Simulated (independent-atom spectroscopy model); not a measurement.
k-ratios are calculated against notional pure-element standards by Monte Carlo with 8000 tracks; absorption is included, secondary fluorescence is not, and H to Be give no line.

Question: At 20 keV and take-off angle 52.5° a compound of density 5.271 g/cm³ gives the k-ratios Ru Lα 0.227, Br Lα 0.635. It holds only these elements. What is its simplest formula?

Answer: The composition follows by iterating the matrix correction: RuBr₃, with mass fractions Ru 29.7 %, Br 70.3 %. The matrix corrections, mass fraction over k-ratio, are Ru 1.31, Br 1.11; the escaping fractions of the generated X-rays are Ru 0.63, Br 0.63.

Run: 0.87 s of CPU time on 1 thread of Intel(R) Xeon(R) Processor @ 2.60GHz (shared host), peak memory 0.87 GiB. The time includes the standards where they had not yet been cached.
